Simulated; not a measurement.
# WC under changes of volume

One of the cells (10.542 Å³/atom); the others are scaled copies at fixed shape and fractional positions:

```
CELL_PARAMETERS angstrom
0.00000 2.19268 2.19268
2.19268 0.00000 2.19268
2.19268 2.19268 0.00000
ATOMIC_POSITIONS crystal
W 0.00000 0.00000 0.00000
C 0.50000 0.50000 0.50000
```

Measurements of this composition are mostly on another form, of space group No. 187.

| Quantity | Value |
| --- | --- |
| Program | unnamed code |
| Functional | r2SCAN |
| Potentials or basis | all-electron LAPW, scalar-relativistic |
| Cutoff | 336 eV (chosen from the basis error) |
| Basis error allowed | 0.001 eV/atom |
| k mesh | 10 × 10 × 10 |
| Occupations | fermi-dirac, width 0.05 eV |
| Spin | no spin polarisation |

```tsv
volume (Å³/atom)	energy over the lowest point (meV/atom)	pressure (GPa)
9.910	28.24	20.0
10.120	8.29	10.6
10.331	0.00	2.2
10.542	?	?
10.753	13.77	-12.1
10.964	33.82	-18.2
11.175	61.48	-23.7
```

Question: What does the run at 10.542 Å³/atom give?

Answer: Energy over the lowest point 2.17 meV/atom; pressure -5.3 GPa.

Worked out: A Birch-Murnaghan fit of order 3 (a polynomial in V^(-2/3)) to the other rows has its minimum at 10.39 Å³/atom with B0 = V·E''(V) = 381 GPa and B' = 4.4. It gives 2.16 meV/atom at 10.542 Å³/atom, against the run's 2.17, and -dE/dV = -5.4 GPa, against -5.3.

Energies are extrapolated to zero smearing.

Run times: 7 timed runs behind this (r2SCAN single point; inputs of 2 atoms) took 15 to 16 s of wall time each (median 15 s), on one thread of Arm Neoverse V1. Launch command: `dft run input.yaml --threads 1 --pin off --max-ram 3072MiB --backend cpu --events-out ev --progress --plain --runs-dir out`. The hosts were shared, so the times are rough. The program was a development build.
